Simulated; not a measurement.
The system is CuPt.

```
Pt Cu
1.0
     1.36230    0.78652    4.24445
    -1.36230    0.78652    4.24445
     0.00000   -1.57305    4.24445
Pt Cu
1 1
Cartesian
  0.0000 0.0000 6.3667
  0.0000 0.0000 0.0000
```

The cell comes from a database or a generator and needn't be the stable form of this composition.

```yaml
Program: an electronic-structure code
Task: relaxation of cell and atoms
Functional: HSEsol
Potentials_or_basis: built-in PAW
Cutoff: "420 eV (not typed: the program's choice for these potentials)"
k_mesh: 6 × 6 × 6
Occupations: fermi-dirac, width 0.05 eV
Spin: no spin polarisation
```

At the start: volume 13.64 Å³/atom.

Q: Where does the relaxation end?

A: It ends after 6 steps and the volume is 13.31 Å³/atom (-2.4 %); space group R-3m (No. 166, to 0.05 Å).

The path:
```csv
step,energy change (eV),largest force (eV/Å),volume (Å³)
1,0.0000,0.0000,27.29
2,-0.0097,0.0000,26.35
3,-0.0122,0.0000,26.65
4,-0.0123,0.0000,26.63
5,-0.0123,0.0000,26.62
6,-0.0113,0.0000,26.62
```

Final structure:
```
Pt Cu
1.0
     1.34925    0.77899    4.22147
    -1.34925    0.77899    4.22147
     0.00000   -1.55798    4.22147
Pt Cu
1 1
Direct
  0.50000 0.50000 0.50000
  0.00000 0.00000 0.00000
```

Caveat: the k mesh is coarse (spacing up to 0.45 Å⁻¹), so the values aren't converged, least of all with exact exchange; the plane-wave basis is chosen anew once the cell has moved, so the energies of steps on either side of that aren't comparable; the PAW data sets come from PBE, with cores solved anew for the run's functional, which leaves a small shift of forces and pressure.

The HSEsol cell relaxation behind this (2 atoms in its input) took 92 s (wall time) on one NVIDIA H100 GPU, with 2 threads of AMD EPYC 7R13 (Zen 3). The host was shared with other jobs. The program was a development build.
